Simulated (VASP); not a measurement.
# AlAs: A learned difference between two levels of theory, by structures for the difference

AlAs, F-43m (no. 216), 24 atoms in the cell. PBE, delta-learned machine-learned force field; PAW potentials As, Al (PBE set).

| Structures for the difference | Force error with the learned difference (meV/Å) | Force error of the base level alone (meV/Å) | Time for a frame with the difference (s) | Time for a frame at the target level (s) | Time (s) |
|---|---|---|---|---|---|
| 8 | 15.7 | 59.1 | 6.2 | 21.8 | 492 |
| 30 | 10.6 | 59.1 | 6.2 | 22.2 | 1080 |

## Input of the first row

INCAR.step1:
```
SYSTEM = AlAs
ALGO = Normal ; EDIFF = 1E-6
ENCUT = 320 ; GGA = PE
IBRION = 11 ; ISIF = 2
ISMEAR = 0 ; ISYM = 0
KPAR = 4 ; LASPH = .TRUE.
LCHARG = .FALSE. ; LREAL = Auto
LWAVE = .FALSE. ; NCORE = 2
NELM = 80 ; NELMIN = 4
NSW = 8 ; PREC = Normal
SIGMA = 0.05
```

INCAR.step2, as INCAR.step1 but for:
```
- GGA = PE
+ LMIXTAU = .TRUE.
+ METAGGA = R2SCAN
```

INCAR.step3:
```
SYSTEM = AlAs
LCHARG = .FALSE. ; LWAVE = .FALSE.
ML_CTIFOR = 0.002 ; ML_ICRITERIA = 0
ML_LMLFF = .TRUE. ; ML_MODE = select
```

INCAR.step4:
```
SYSTEM = AlAs
LCHARG = .FALSE. ; LWAVE = .FALSE.
ML_LMLFF = .TRUE. ; ML_MODE = refit
```

INCAR.step7:
```
SYSTEM = AlAs
ALGO = Normal ; EDIFF = 1E-6
ENCUT = 320 ; GGA = PE
IBRION = 11 ; ISIF = 2
ISMEAR = 0 ; ISYM = 0
KPAR = 4 ; LASPH = .TRUE.
LCHARG = .FALSE. ; LREAL = Auto
LWAVE = .FALSE. ; ML_LMLFF = .TRUE.
ML_MODE = delta ; ML_OUTPUT_MODE = 1
NCORE = 2 ; NELM = 80
NELMIN = 4 ; NSW = 8
PREC = Normal ; SIGMA = 0.05
```

KPOINTS.step1:
```
k-points
0
Monkhorst-Pack
  2 2 2
```

KPOINTS.step3:
```
k-points
0
Gamma
  1 1 1
```

POSCAR.fr.step1:
```
  0.342166057146    0.393706994305    0.271270438320
  0.373633277718    0.374648189126    0.588161485448
  0.372157194503    0.378508243600    0.934666944731
  0.363412233757    0.883721538607    0.270976781552
  0.374173648254    0.883582858731    0.607721770740
  0.349912421174    0.901092861631    0.937953902362
  0.868305361443    0.363696071599    0.258274087478
  0.864281113044    0.362820710679    0.597324934083
  0.890576225079    0.379107543689    0.927065782675
  0.852964537658    0.894991529884    0.260816276960
  0.871116191005    0.867293254839    0.598405100046
  0.857302237337    0.877944200814    0.929019978854
  0.979455192052    0.003968381604    0.006735925455
  0.990908841060    0.980861237282    0.357845181866
  0.991617338105    0.992367758309    0.682012828156
  0.002292700154    0.519715162095    0.006657510537
  0.973390120481    0.492121254774    0.353053600356
  0.996443863709    0.483167885315    0.673890845816
  0.472511583475    0.011821704992    0.026102520764
  0.481728924858    0.021601706970    0.347239306051
  0.499879509513    0.007883752672    0.688263434858
  0.515539435799    0.501362395646    0.009896276542
  0.500658256495    0.501310566671    0.347828565792
  0.488248806092    0.501031629479    0.677123775900

  0.336725415127    0.408464179220    0.253548470393
  0.383791966787    0.396993159636    0.599748583623
  0.358347275922    0.386695871326    0.945822560360
  0.299202334752    0.925759983881    0.282189290990
  0.351908728948    0.904618082922    0.609407439442
  0.332940869516    0.880298720913    0.956374921195
  0.821785741810    0.408488419203    0.278154234481
  0.861026453404    0.405627404495    0.607291339377
  0.859693469413    0.400334847860    0.929417495929
  0.822722005297    0.904546379283    0.280524179847
  0.832122796626    0.882192534950    0.626054067018
  0.852870948508    0.904954554710    0.938887555509
  0.965302385829    0.034671111129    0.033613741599
  0.933656885675    0.032814587519    0.371064653028
  0.965128425706    0.036440940732    0.678608817113
  0.974788872577    0.530176782485    0.010869271766
  0.951224726136    0.537018120573    0.356193281661
  0.015994034875    0.519565968328    0.681576952834
  0.468878352835    0.014683573059    0.028175216900
  0.453031147555    0.026967188541    0.370318131626
  0.473868002939    0.022112987358    0.694686592785
  0.493632134040    0.512824985211    0.028322664381
  0.444895054195    0.543163714357    0.358069608364
  0.494298949095    0.498898621372    0.700301521295

  0.345226084256    0.431389086010    0.251078596692
  0.359080562963    0.355989397899    0.605824488367
  0.334037137835    0.394573312104    0.950304045848
  0.318356164707    0.906950965979    0.289920904575
  0.346159409093    0.867396753948    0.610167515637
  0.306257980562    0.928063650877    0.948654583066
  0.836337729930    0.403341112577    0.263743735662
  0.858478592113    0.358564332453    0.591740724752
  0.834863241733    0.423458676748    0.925524935978
  0.815730549076    0.907548111064    0.261550706305
  0.841460072821    0.864725737744    0.593780156392
  0.840366517907    0.887613101436    0.941712768848
  0.929083654009    0.043260711296    0.015500535153
  0.959945301978    0.028984511464    0.334828805798
  0.962460677747    0.987779924252    0.680621943259
  0.971793469080    0.532470562393    0.013523934997
  0.951113216413    0.552675335102    0.343332682125
  0.989243816066    0.480027983964    0.671980847320
  0.457436424799    0.025704775703    0.038155337042
  0.453234764811    0.050885653513    0.361056357257
  0.446795752313    0.976995475281    0.711325050963
  0.473040858175    0.566941303021    0.997247794841
  0.488881956436    0.519703419626    0.349975546416
  0.469327409398    0.480355561008    0.694908150512

[... 45 lines left out ...]
  0.409329647233    0.984690906589    0.690371396374
  0.441045716708    0.477960767470    0.038372231245
  0.407189258818    0.542348601578    0.376934973177
  0.396355252003    0.541174178565    0.696645358086

  0.187959024269    0.398574156744    0.294237474478
  0.223075493727    0.369222352685    0.645494072097
  0.220375319285    0.378984979055    0.965006538396
  0.246891866761    0.876794205455    0.277101880048
  0.251215906138    0.889178142791    0.620541555213
  0.277075282806    0.886120794437    0.932383150975
  0.694356205988    0.367486220586    0.283618518572
  0.738706740150    0.382740201626    0.605290334336
  0.707998906373    0.355639478043    0.965077822278
  0.719563969932    0.907759381323    0.287222509152
  0.765608680777    0.856840143462    0.638446463144
  0.740805729002    0.875284767738    0.937301094561
  0.882477997169    0.965722958494    0.021359002011
  0.861516946354    0.011521234627    0.376715306256
  0.880054915128    0.033317199145    0.696659157243
  0.867474413066    0.479015162606    0.032463864041
  0.800683398248    0.529138260233    0.364101765448
  0.870128162703    0.466766010819    0.708983880339
  0.394506723066    0.992624070739    0.033727076756
  0.325362034831    0.032340604567    0.379200423123
  0.395776968401    0.997466700176    0.690939672930
  0.324401477940    0.538135580871    0.059272599459
  0.312526305814    0.503185577068    0.395087339975
  0.336037339803    0.507933523015    0.725900579342

  0.140028287153    0.467426072800    0.281943860913
  0.142698900654    0.516934052584    0.603167756713
  0.156158058408    0.527378219653    0.939955398648
  0.121673635996    0.000780424004    0.255151825015
  0.141754401163    0.003465317103    0.581275996588
  0.100108550700    0.026825573636    0.949681498410
  0.626697039037    0.526440457059    0.260075480129
  0.628180299619    0.454133859114    0.623808339944
  0.629177037497    0.557302361056    0.929031104004
  0.636151954643    0.993171365409    0.257419487219
  0.648463883327    0.017571176562    0.584165717228
  0.636877999336    0.010344320949    0.942700332241
  0.730390075359    0.223611296777    0.988527371418
  0.733830231833    0.115786787744    0.349793175295
  0.766778484329    0.097189235538    0.685452435445
  0.783514760526    0.654335346348    0.019639910926
  0.761380434462    0.608120094780    0.364898552135
  0.776876388434    0.630750732628    0.656768253748
  0.273979708690    0.148700411591    0.009879881726
  0.262847867826    0.084348761685    0.346111849709
  0.263267082629    0.136425093702    0.681680765829
  0.235301181348    0.660123130434    0.042879338125
  0.268675871115    0.633122727426    0.336051126377
  0.257238537346    0.652156181591    0.687407005921
```

POSCAR.fr.step2:
```
  0.342166057146    0.393706994305    0.271270438320
  0.373633277718    0.374648189126    0.588161485448
  0.372157194503    0.378508243600    0.934666944731
  0.363412233757    0.883721538607    0.270976781552
  0.374173648254    0.883582858731    0.607721770740
  0.349912421174    0.901092861631    0.937953902362
  0.868305361443    0.363696071599    0.258274087478
  0.864281113044    0.362820710679    0.597324934083
  0.890576225079    0.379107543689    0.927065782675
  0.852964537658    0.894991529884    0.260816276960
  0.871116191005    0.867293254839    0.598405100046
  0.857302237337    0.877944200814    0.929019978854
  0.979455192052    0.003968381604    0.006735925455
  0.990908841060    0.980861237282    0.357845181866
  0.991617338105    0.992367758309    0.682012828156
  0.002292700154    0.519715162095    0.006657510537
  0.973390120481    0.492121254774    0.353053600356
  0.996443863709    0.483167885315    0.673890845816
  0.472511583475    0.011821704992    0.026102520764
  0.481728924858    0.021601706970    0.347239306051
  0.499879509513    0.007883752672    0.688263434858
  0.515539435799    0.501362395646    0.009896276542
  0.500658256495    0.501310566671    0.347828565792
  0.488248806092    0.501031629479    0.677123775900

  0.336725415127    0.408464179220    0.253548470393
  0.383791966787    0.396993159636    0.599748583623
  0.358347275922    0.386695871326    0.945822560360
  0.299202334752    0.925759983881    0.282189290990
  0.351908728948    0.904618082922    0.609407439442
  0.332940869516    0.880298720913    0.956374921195
  0.821785741810    0.408488419203    0.278154234481
  0.861026453404    0.405627404495    0.607291339377
  0.859693469413    0.400334847860    0.929417495929
  0.822722005297    0.904546379283    0.280524179847
  0.832122796626    0.882192534950    0.626054067018
  0.852870948508    0.904954554710    0.938887555509
  0.965302385829    0.034671111129    0.033613741599
  0.933656885675    0.032814587519    0.371064653028
  0.965128425706    0.036440940732    0.678608817113
  0.974788872577    0.530176782485    0.010869271766
  0.951224726136    0.537018120573    0.356193281661
  0.015994034875    0.519565968328    0.681576952834
  0.468878352835    0.014683573059    0.028175216900
  0.453031147555    0.026967188541    0.370318131626
  0.473868002939    0.022112987358    0.694686592785
  0.493632134040    0.512824985211    0.028322664381
  0.444895054195    0.543163714357    0.358069608364
  0.494298949095    0.498898621372    0.700301521295

  0.345226084256    0.431389086010    0.251078596692
  0.359080562963    0.355989397899    0.605824488367
  0.334037137835    0.394573312104    0.950304045848
  0.318356164707    0.906950965979    0.289920904575
  0.346159409093    0.867396753948    0.610167515637
  0.306257980562    0.928063650877    0.948654583066
  0.836337729930    0.403341112577    0.263743735662
  0.858478592113    0.358564332453    0.591740724752
  0.834863241733    0.423458676748    0.925524935978
  0.815730549076    0.907548111064    0.261550706305
  0.841460072821    0.864725737744    0.593780156392
  0.840366517907    0.887613101436    0.941712768848
  0.929083654009    0.043260711296    0.015500535153
  0.959945301978    0.028984511464    0.334828805798
  0.962460677747    0.987779924252    0.680621943259
  0.971793469080    0.532470562393    0.013523934997
  0.951113216413    0.552675335102    0.343332682125
  0.989243816066    0.480027983964    0.671980847320
  0.457436424799    0.025704775703    0.038155337042
  0.453234764811    0.050885653513    0.361056357257
  0.446795752313    0.976995475281    0.711325050963
  0.473040858175    0.566941303021    0.997247794841
  0.488881956436    0.519703419626    0.349975546416
  0.469327409398    0.480355561008    0.694908150512

[... 45 lines left out ...]
  0.409329647233    0.984690906589    0.690371396374
  0.441045716708    0.477960767470    0.038372231245
  0.407189258818    0.542348601578    0.376934973177
  0.396355252003    0.541174178565    0.696645358086

  0.187959024269    0.398574156744    0.294237474478
  0.223075493727    0.369222352685    0.645494072097
  0.220375319285    0.378984979055    0.965006538396
  0.246891866761    0.876794205455    0.277101880048
  0.251215906138    0.889178142791    0.620541555213
  0.277075282806    0.886120794437    0.932383150975
  0.694356205988    0.367486220586    0.283618518572
  0.738706740150    0.382740201626    0.605290334336
  0.707998906373    0.355639478043    0.965077822278
  0.719563969932    0.907759381323    0.287222509152
  0.765608680777    0.856840143462    0.638446463144
  0.740805729002    0.875284767738    0.937301094561
  0.882477997169    0.965722958494    0.021359002011
  0.861516946354    0.011521234627    0.376715306256
  0.880054915128    0.033317199145    0.696659157243
  0.867474413066    0.479015162606    0.032463864041
  0.800683398248    0.529138260233    0.364101765448
  0.870128162703    0.466766010819    0.708983880339
  0.394506723066    0.992624070739    0.033727076756
  0.325362034831    0.032340604567    0.379200423123
  0.395776968401    0.997466700176    0.690939672930
  0.324401477940    0.538135580871    0.059272599459
  0.312526305814    0.503185577068    0.395087339975
  0.336037339803    0.507933523015    0.725900579342

  0.140028287153    0.467426072800    0.281943860913
  0.142698900654    0.516934052584    0.603167756713
  0.156158058408    0.527378219653    0.939955398648
  0.121673635996    0.000780424004    0.255151825015
  0.141754401163    0.003465317103    0.581275996588
  0.100108550700    0.026825573636    0.949681498410
  0.626697039037    0.526440457059    0.260075480129
  0.628180299619    0.454133859114    0.623808339944
  0.629177037497    0.557302361056    0.929031104004
  0.636151954643    0.993171365409    0.257419487219
  0.648463883327    0.017571176562    0.584165717228
  0.636877999336    0.010344320949    0.942700332241
  0.730390075359    0.223611296777    0.988527371418
  0.733830231833    0.115786787744    0.349793175295
  0.766778484329    0.097189235538    0.685452435445
  0.783514760526    0.654335346348    0.019639910926
  0.761380434462    0.608120094780    0.364898552135
  0.776876388434    0.630750732628    0.656768253748
  0.273979708690    0.148700411591    0.009879881726
  0.262847867826    0.084348761685    0.346111849709
  0.263267082629    0.136425093702    0.681680765829
  0.235301181348    0.660123130434    0.042879338125
  0.268675871115    0.633122727426    0.336051126377
  0.257238537346    0.652156181591    0.687407005921
```

6 further input files aren't shown.

Commands (each step's output is kept before the next begins):
```
cat potpaw_PBE.64/As/POTCAR potpaw_PBE.64/Al/POTCAR > POTCAR
# POSCAR.fr: 7 further structures after the one in POSCAR, taken evenly from ML_AB
cp INCAR.step1 INCAR
cp KPOINTS.step1 KPOINTS
cp POSCAR.step1 POSCAR
mpirun -np 8 vasp_std < POSCAR.fr > vasp.out
# POSCAR.fr: 7 further structures after the one in POSCAR, taken evenly from ML_AB
cp INCAR.step2 INCAR
mpirun -np 8 vasp_std < POSCAR.fr > vasp.out
# ML_AB written from the two interactive runs: energies, forces and stresses of the target level less those of the base level
cp INCAR.step3 INCAR
cp KPOINTS.step3 KPOINTS
cp POSCAR.step3 POSCAR
mpirun -np 8 vasp_gam > vasp.out
cp ML_ABN ML_AB
cp INCAR.step4 INCAR
mpirun -np 8 vasp_gam > vasp.out
# POSCAR.test: 7 further structures after the one in POSCAR, taken evenly from XDATCAR of a force-field run
cp INCAR.step1 INCAR
cp KPOINTS.step1 KPOINTS
cp POSCAR.step5 POSCAR
mpirun -np 8 vasp_std < POSCAR.test > vasp.out
# POSCAR.test: 7 further structures after the one in POSCAR, taken evenly from XDATCAR of a force-field run
cp INCAR.step2 INCAR
mpirun -np 8 vasp_std < POSCAR.test > vasp.out
cp ML_FFN ML_FF
# POSCAR.test: 7 further structures after the one in POSCAR, taken evenly from XDATCAR of a force-field run
cp INCAR.step7 INCAR
mpirun -np 8 vasp_std < POSCAR.test > vasp.out
```

Changes of the last row against the first:
```
(steps 1 and 2)
- NSW = 8
+ NSW = 30
```

VASP 6.6.1 took 492 s on 8 cores (Intel Xeon 6975P-C (Granite Rapids)), a shared host.
